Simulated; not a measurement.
A crystal relaxed with r2SCAN+rVV10 in a plane-wave code has space group Im-3m (No. 229) and a = 6.314 Å.

```
atom  site       x       y       z
  Xx    2a  0.0000  0.0000  0.0000
   F   12e  0.0000  0.0000  0.7105
```

r2SCAN gives an indirect gap of 4.72 eV, from Γ to k = (0.073, 0.302, 0.312); the least direct gap is 4.82 eV at k = (1/6, 1/3, -1/3). The lowest empty level at N lies only 20 meV higher, so the place of the conduction bottom isn't settled. With HSE06 the valence top lies at Γ and the conduction bottom at k = (0.073, 0.302, 0.312), 6.08 eV higher; the smallest vertical gap, at k = (1/6, 1/3, -1/3), is 6.18 eV. The lowest empty level at N lies only 21 meV higher, so the place of the conduction bottom isn't settled. The PBE0 gap is indirect, 6.87 eV (Γ to k = (0.073, 0.302, 0.312)), below the direct gap of 6.98 eV at k = (1/6, 1/3, -1/3). The lowest empty level at N lies only 22 meV higher, so the place of the conduction bottom isn't settled. Meshes: r2SCAN 6×6×6, HSE06 4×4×4, PBE0 4×4×4. r2SCAN's ε∞ is 2.0 in all directions.

Question: Which element is Xx?
A. Mo
B. Cr
C. W

Answer: A. Xx is Mo: a 7-atom cell of MoF6 (Im-3m) from a materials database. Mo has 6 F at 1.83 Å; F has 1 Mo at 1.83 Å.

No spin polarisation and no zero-point or thermal motion.

The runs are scalar-relativistic, without spin-orbit coupling.

Where an edge lies off the special points, it is a point of the mesh or the k point where a search put PBE's edge or least direct gap, reused for the other functionals, whose own edges may lie a little apart.

Coordinates of k points refer to the reciprocal vectors of the primitive cell of the runs.

The meshes of the hybrids are coarse, so their gaps aren't converged to the digits shown.

Time and hardware: 7 timed runs behind this (inputs of 7 atoms) needed 2.3 to 46 s of wall time each (median 28 s), on 4 threads of Arm Neoverse V1. Of these: PBE band structure, 2.3 s; r2SCAN single point, 3.4 s; r2SCAN+rVV10 relaxation, 28 s; PBE0 single point, 45 s; HSE06 single point, 46 s. Launch command: `dft run input.yaml --threads 4 --pin off --max-ram 5529MiB --backend cpu --events-out ev --progress --plain --runs-dir out`. Each time covers all that its run computed. The hosts were shared, so the times are rough. The program was a development build.
